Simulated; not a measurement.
CuCl2: equation of state with LDA

CuCl2:

```xyz
3
Lattice="-2.2549 2.2549 6.8599 2.2549 -2.2549 6.8599 2.2549 2.2549 -6.8599" Properties=species:S:1:pos:R:3 pbc="T T T"
Cu    0.0000    0.0000    0.0000
Cl    2.2549    0.0000    0.0000
Cl    0.0000    2.2549    0.0000
```

Measurements of this composition are mostly on another form, of space group No. 12.

| Item | Value |
| --- | --- |
| Program | unnamed code |
| Task | equation of state |
| Functional | LDA |
| Potentials or basis | built-in PAW |
| Cutoff | 420 eV |
| Density cutoff | 1680 eV |
| k mesh | 8 × 8 × 8 |
| Occupations | fermi-dirac, width 0.05 eV |
| Spin | no spin polarisation |

```yaml
Equilibrium_volume: "42.91 Å³/atom (rough: see the caveat)"
Bulk_modulus_at_fixed_shape_and_positions: 29 GPa (rough)
```

Energy against volume, from the lowest point:
```
volume (Å³/atom)  energy (meV/atom)
          43.714               0.00
          44.644               4.50
          45.574              11.85
          46.505              21.69
          47.435              33.74
          48.365              47.72
          49.295              63.39
```

All runs of the series together: 52 s on 2 threads of Intel(R) Xeon(R) Processor @ 2.70GHz (shared host).

Caveat: the minimum lies near or beyond the end of the volumes run; the cell was scaled at fixed shape and fractional positions, which overstates the stiffness of a crystal with free parameters, most of all of layers and chains; the run has no spin polarisation.
